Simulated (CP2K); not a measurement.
Runs of CP2K 2026.2 on SnSeS. The structure is trigonal, space group P3m1 (No. 156). The conventional cell has a = 3.760 Å, b = 3.760 Å, c = 6.364 Å, α = 90.00°, β = 90.00°, γ = 120.00°. Sn (site symmetry 3m) is surrounded by 3 S at 2.61 Å and 3 Se at 2.69 Å. Se (site symmetry 3m) is surrounded by 3 Sn at 2.69 Å. S (site symmetry 3m) is surrounded by 3 Sn at 2.61 Å. The cell comes from a database or a generator and needn't be the stable form of this composition.

```tsv
task	level	potentials or basis	cell	smearing	EPS_DEFAULT	NGRIDS	points a segment of the path (NPOINTS)	bands added on the path	CUTOFF of the grids	gap on the mesh (eV)	pressure (GPa)	largest force (eV/Å)
band structure	TASK	POTENTIAL_UZH Sn GTH-SCAN-q4, Se GTH-SCAN-q6, S GTH-SCAN-q6; TZVP-MOLOPT-SCAN-GTH basis	as given	fermi-dirac 0.0259 eV	1.0E-10	5	10	4	675 Ry	1.67	(c)	0.89
band structure	TB-mBJ	POTENTIAL_UZH Sn GTH-PBE-q4, Se GTH-PBE-q6, S GTH-PBE-q6; TZVP-MOLOPT-PBE-GTH basis	as given	fermi-dirac 0.05 eV	1.0E-9	4	6	6	675 Ry	1.33	-	-
single point	PBEsol	POTENTIAL_UZH Sn GTH-PBE-q4, Se GTH-PBE-q6, S GTH-PBE-q6; TZVP-MOLOPT-PBE-GTH basis	atoms moved at random, drawn with an rms of 0.05 Å	fermi-dirac 0.05 eV	1.0E-10	5	-	-	450 Ry	0.87	2.3	0.79
band structure	r2SCAN	POTENTIAL_UZH Sn GTH-SCAN-q4, Se GTH-SCAN-q6, S GTH-SCAN-q6; TZVP-MOLOPT-SCAN-GTH basis	as given	fermi-dirac 0.0259 eV	1.0E-9	4	10	6	675 Ry	1.33	-3.7	(b)
band structure	SCAN	POTENTIAL_UZH Sn GTH-SCAN-q4, Se GTH-SCAN-q6, S GTH-SCAN-q6; TZVP-MOLOPT-SCAN-GTH basis	as given	fermi-dirac 0.0259 eV	1.0E-10	5	10	6	675 Ry	1.41	-4.3	(a)
single point	PBEsol	POTENTIAL_UZH Sn GTH-PBE-q4, Se GTH-PBE-q6, S GTH-PBE-q6; TZVP-MOLOPT-PBE-GTH basis	as given	fermi-dirac 0.05 eV	1.0E-10	4	-	-	450 Ry	0.94	2.2	0.54
```

Alike in all rows: no spin polarisation; k mesh 8 × 8 × 4.

Problem. Fill in the values left out.

Solution. (a) 0.64; (b) 0.56; (c) -1.1.

Caveats: spin-orbit coupling is left out, which moves the levels of the heavy elements; the basis of atomic orbitals isn't converged, which shifts pressures, moduli and gaps; the potentials were made for another functional, which shifts forces and pressure (some runs); this is a model potential without an energy functional, so only levels have meaning (some runs); this functional lacks dispersion, which binds the layers, so the pressure and a relaxed spacing across them are unreliable (some runs).

A k mesh can miss the band edges, and the runs leave out spin-orbit coupling on Se, Sn.

Runs at the PBE level aren't shown here.

Wall-clock times with 3 atoms in the input: PBEsol single point (2 runs), 13 to 16 s each; r2SCAN band structure, 29 s; TASK band structure, 39 s; TB-mBJ band structure, 46 s; SCAN band structure, 1.7 min. They ran on one thread of AMD EPYC 9R45 (Zen 5). Launch command of the longest: `OMP_NUM_THREADS=1 cp2k.psmp -i snses_bands.inp -o snses_bands.out`. Each time covers all that its run computed. The hosts were shared with other jobs.
